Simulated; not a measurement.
Runs of the program on LaGe3Rh. Symmetry: I4mm, No. 107, tetragonal system. Conventional cell: a = 4.432 Å, b = 4.432 Å, c = 10.101 Å, α = 90.00°, β = 90.00°, γ = 90.00°. Around La (site symmetry 4mm) lie 12 Ge at 3.23 to 3.46 Å and 5 Rh at 3.43 to 3.53 Å. Rh (site symmetry 4mm) has 5 Ge at 2.41 to 2.45 Å as nearest neighbours. Ge (site symmetry 4mm) is surrounded by 1 Rh at 2.41 Å and 4 Ge at 2.73 Å. Around Ge (site symmetry 2mm) lie 2 Rh at 2.45 Å and 2 Ge at 2.73 Å. The cell is a database's computed one.

| level | pressure (GPa) | relaxed volume (Å³/atom) | largest force (eV/Å) |
| --- | --- | --- | --- |
| BLYP+D4 | 0.0 | 20.11 | - |
| RPBE+D4 | 0.0 | (b) | 0.01 |
| revPBE+D3(BJ) | 0.0 | 19.23 | - |
| RPBE+D3(BJ) | 0.0 | (a) | 0.01 |
| BLYP+D3(BJ) | 0.0 | 19.75 | - |

Alike in all rows: task relaxation of cell and atoms; potentials or basis built-in PAW; no spin polarisation; cell relaxed; k mesh 9 × 9 × 9; cutoff (eV) 420; smearing fermi-dirac 0.05 eV.

Q: Fill in the values left out.

A: (a) 16.40; (b) 19.45.

Caveats: the plane-wave basis is chosen anew once the cell has moved, so the energies of steps on either side of that aren't comparable; the PAW data sets come from PBE, with cores solved anew for the run's functional, which leaves a small shift of forces and pressure; pairwise dispersion overbinds metals, which lowers pressure and volume (some runs); the volume moved by over 15 % (some runs).

Runs at the PBE level aren't shown here.

Wall-clock times with 5 atoms in the input: BLYP+D3(BJ) cell relaxation, 35 s; RPBE+D4 cell relaxation, 36 s; revPBE+D3(BJ) cell relaxation, 42 s; BLYP+D4 cell relaxation, 43 s; RPBE+D3(BJ) cell relaxation, 52 s. They ran on 2 threads of Intel Xeon 6975P-C (Granite Rapids). This isn't a like-for-like benchmark. The hosts were shared with other jobs. The program was a development build.
